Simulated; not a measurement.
**Property card for SiO2**

Level of theory: DFT PBE, scalar-relativistic, plane waves, PAW.

Settings: cutoff 420 eV, Γ-centred mesh 6×6×4 on the computed 9-atom cell, Gaussian smearing of 0.02 eV; no spin polarisation.

The structure is relaxed at this level of theory with its symmetry kept.

```
CELL_PARAMETERS angstrom
5.02004 0.00000 0.00000
-2.51002 4.34748 0.00000
0.00000 0.00000 5.50947
ATOMIC_POSITIONS crystal
Si 0.52347 0.52347 0.00000
Si 0.00000 0.47653 0.66667
Si 0.47653 0.00000 0.33333
O 0.25576 0.41446 0.79457
O 0.58554 0.84130 0.12791
O 0.15870 0.74424 0.46124
O 0.41446 0.25576 0.20543
O 0.74424 0.15870 0.53876
O 0.84130 0.58554 0.87209
```

(1) Formation energy from the elements' standard states (uncorrected)?

(2) Kohn–Sham band gap?

(3) Löwdin character of the top 1 eV of the valence band?

(4) Löwdin character of the lowest 1 eV of the conduction band?

(5) Electron masses at the edge by Cartesian direction of the standard setting (m_e; degenerate bands sorted by energy; no spin-orbit coupling)?

(6) Hole masses at the edge by Cartesian direction of the standard setting (m_e; degenerate bands sorted by energy; no spin-orbit coupling)?

(7) Electronic dielectric constant xx, yy, zz of the standard setting (independent particles)?

(8) Bader charges (e)?

Answers

(1) -2.776 eV/atom.

(2) 5.68 eV, indirect from K to Γ.

(3) O 2p 97 %.

(4) Si 3s 47 %, O 2s 22 %, Si 3p 13 %, unprojected 13 %.

(5) x: 0.51; y: 0.51; z: 0.50.

(6) x: 17; y: 17; z: 1.8.

(7) 2.5, 2.5, 2.5.

(8) Si (3 in the cell) 3.30, O (6 in the cell) -1.65.

Time and hardware: 14 of the runs behind this (inputs of 2 to 9 atoms) took 1.4 s to 6.5 min of wall time each (median 41 s), on 1 to 2 threads of AMD EPYC (Zen 3) or Arm Neoverse V2 (where recorded). Of these: PBE cell relaxation, 42 s on 2 threads; PBE fixed-volume relaxation (7 runs), 31 to 58 s each on 2 threads; PBE single point, 2.1 min on 2 threads. Each time covers all that its run computed. Some hosts were shared, and the program was a development build.
